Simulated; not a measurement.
# ThSi$_{2}$Au$_{2}$: frozen-core PAW against all-electron methods

```xyz
5
Lattice="-2.1475 2.1475 5.1735 2.1475 -2.1475 5.1735 2.1475 2.1475 -5.1735" Properties=species:S:1:pos:R:3 pbc="T T T"
Th    0.0000    0.0000    0.0000
Si    0.0000    0.0000    3.8801
Si    0.0000    0.0000    6.4669
Au    0.0000    2.1475    2.5867
Au    2.1475    0.0000    2.5867
```

Atoms are numbered in the order listed.

The geometry is COD entry 1510462, unchecked; take it as a test cell. Its inner coordinates are ideal values, not refined ones.

Spin–orbit coupling is left out, though it moves levels of the heavy atoms by tenths of an eV or more.

Levels of theory: DFT, PBE, PAW with the program's default frozen-core files, scalar-relativistic; DFT, PBE, all-electron PAW with datasets made for the crystal, scalar-relativistic; DFT, PBE, all-electron LAPW, scalar-relativistic.

For PAW: a Γ-centred 9×9×11 k mesh, Fermi–Dirac smearing of 0.05 eV, cutoff 420 eV, no spin polarisation; this mesh doesn't keep the crystal's whole symmetry, which leaves small spurious terms. The crystal-made all-electron datasets (AE datasets) take a cutoff of 280 eV at this cell. LAPW targets a basis error of 1 meV/atom. The runs share mesh, smearing and spin set-up. Plane-wave (PAW) pressures include the program's estimate of the Pulay term.

Stress and pressure are positive in compression.

Levels count from the Fermi level.

```csv
quantity,PAW,AE datasets,LAPW
pressure (GPa),3.91,3.92,3.92
stress xx (GPa),6.35,6.37,6.37
stress zz (GPa),-0.98,-0.96,-0.96
"force on Si2, z (eV/Å)",1.962,1.962,1.962
highest filled level at Γ (eV),-0.284,-0.284,-0.284
lowest empty level at Γ (eV),1.391,1.398,1.398
highest filled level at S0 (eV),-1.790,-1.791,-1.791
lowest empty level at S0 (eV),0.390,0.392,0.392
```

PAW's pressure differs from the LAPW value by about 0.01 GPa or less. Datasets made for the crystal and LAPW share parts of one code, so their agreement isn't an independent check.

Time and hardware: 3 timed runs behind this (inputs of 5 atoms) needed 71 s to 6.3 min of wall time each, on 2 threads (processor not recorded). The program was a development build.
